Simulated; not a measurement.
The system is Ir.

```
CELL_PARAMETERS angstrom
0.00000 1.91560 1.91560
1.91560 0.00000 1.91560
1.91560 1.91560 0.00000
ATOMIC_POSITIONS crystal
Ir 0.00000 0.00000 0.00000
```

Base run:

* Program: an electronic-structure code
* Functional: BLYP
* Potentials or basis: built-in PAW
* Cutoff: 420 eV (not typed: the program's choice for these potentials)
* k mesh: 12 × 12 × 12
* Occupations: fermi-dirac, width 0.05 eV
* Spin: no spin polarisation

Its results: band gap on the k mesh none (metal or under the smearing width); pressure 28.8 GPa.

Question: The run is repeated on the same cell with these changes: functional from BLYP to r2SCAN; cutoff from 420 eV (not typed: the program's choice for these potentials) to 500 eV (not typed: the program's choice for these potentials). What comes out?

Answer: Band gap on the k mesh none (metal or under the smearing width); pressure 3.5 GPa.

Caveats: spin-orbit coupling is left out, which moves the levels of the heavy elements; the PAW data sets come from PBE, with cores solved anew for the run's functional, which leaves a small shift of forces and pressure; the pressure on the cell as given is tens of GPa (some runs).

Wall-clock times: BLYP band structure, 1.1 s; r2SCAN band structure, 2.6 s. They ran on 2 threads of Arm Neoverse V1. Launch command: `dft run input.yaml --threads 2 --pin off --max-ram 5632MiB --backend cpu --events-out ev --progress --plain --runs-dir out`. This isn't a like-for-like benchmark. The hosts were shared, so the times are rough. The program was a development build.
